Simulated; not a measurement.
Response of Sr to small distortions

```xyz
1
Lattice="-2.4022 2.4022 2.4022 2.4022 -2.4022 2.4022 2.4022 2.4022 -2.4022" Properties=species:S:1:pos:R:3 pbc="T T T"
Sr    0.0000    0.0000    0.0000
```

Conventional cell: a = 4.804 Å, b = 4.804 Å, c = 4.804 Å, α = 90.00°, β = 90.00°, γ = 90.00°. Around Sr (atom 1) lie 8 Sr at 4.16 Å.

Structure from Materials Project entry mp-95 (possibly hypothetical), not relaxed further.

All numbers below come from DFT, r2SCAN, all-electron LAPW, scalar-relativistic.

Settings: a Γ-centred 10×10×10 k mesh, Fermi–Dirac smearing of 0.05 eV, basis error target 0.5 meV/atom, no spin polarisation.

The unchanged cell is at 0.06 GPa.

In a metal, stresses and small energies carry noise from the k mesh.

x, y and z are the Cartesian axes of the cell as listed; fractional coordinates follow a strain, and an engineering shear is twice the off-diagonal strain component.

(1) With this change (z strained by -4 % at fixed volume), what becomes of the energy and stress?

(2) With this change (z strained by +4 % at fixed volume), what becomes of the energy and stress?

Results:

(1) Energy change under 1 meV/atom; stress change (xx, yy, zz, yz, xz, xy) 0.01, 0.01, 0.15, 0.00, 0.00, 0.00 GPa, compression positive.

(2) Energy change under 1 meV/atom; stress change (xx, yy, zz, yz, xz, xy) 0.04, 0.04, 0.06, 0.00, 0.00, 0.00 GPa, compression positive.

Time and hardware: 3 timed runs behind this needed 7 to 7.2 s of wall time each, on one thread of Arm Neoverse V1 (where recorded). Some hosts were shared, and the program was a development build.
